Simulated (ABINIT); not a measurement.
A run of ABINIT 10.8.3 (patched build) is set up as follows.

Contents of run.abi:

```
# Pseudopotentials
pp_dirpath "./"
pseudos "Zr.GGA_PBE-JTH.xml, B.GGA_PBE-JTH.xml"

# Structure
acell 3*1.0 Angstrom
rprim
     0.0000000000     2.3250000000     2.3250000000
     2.3250000000     0.0000000000     2.3250000000
     2.3250000000     2.3250000000     0.0000000000
ntypat 2
znucl 40 5
natom 2
typat 1 2
xred
     0.0000000000     0.0000000000     0.0000000000
     0.5000000000     0.5000000000     0.5000000000
chkprim 0
chksymtnons 0
tolsym 1.0e-6

# Plane-wave basis
ecut 17.0
pawecutdg 34.0
pawxcdev 0

# k points
kptopt 1
ngkpt 10 10 10
nshiftk 1
shiftk 0.0 0.0 0.0

# Exchange and correlation
ixc 11

# Bands and occupations
nband 12
occopt 3
tsmear 0.00183747

# SCF cycle
nstep 100
tolvrs 1.0e-9

# Output
iomode 3
prtwf 0
prtden 0
prteig 0
prtebands 0

# Relaxation
ionmov 2
ntime 60
tolmxf 0.0002
optcell 2
dilatmx 1.08
ecutsm 0.5
```

Potentials or basis: JTH PAW PBE v2.0.

Command:

```sh
$ abinit run.abi > log 2>&1
```

(1) What does it give for the band gap on the k mesh?

(2) Predict the relaxed volume.

(3) Estimate the space group after relaxing (to 0.05 Å).

Answers

(1) none (metal or under the smearing width).

(2) 14.74 Å³/atom.

(3) Fm-3m (No. 225).

Caveat: the volume moved by over 15 %.

The PBE cell relaxation behind this (2 atoms in its input) needed 35 s of wall time on one thread of Intel Xeon 6975P-C (Granite Rapids). The host was shared, so the time is rough.
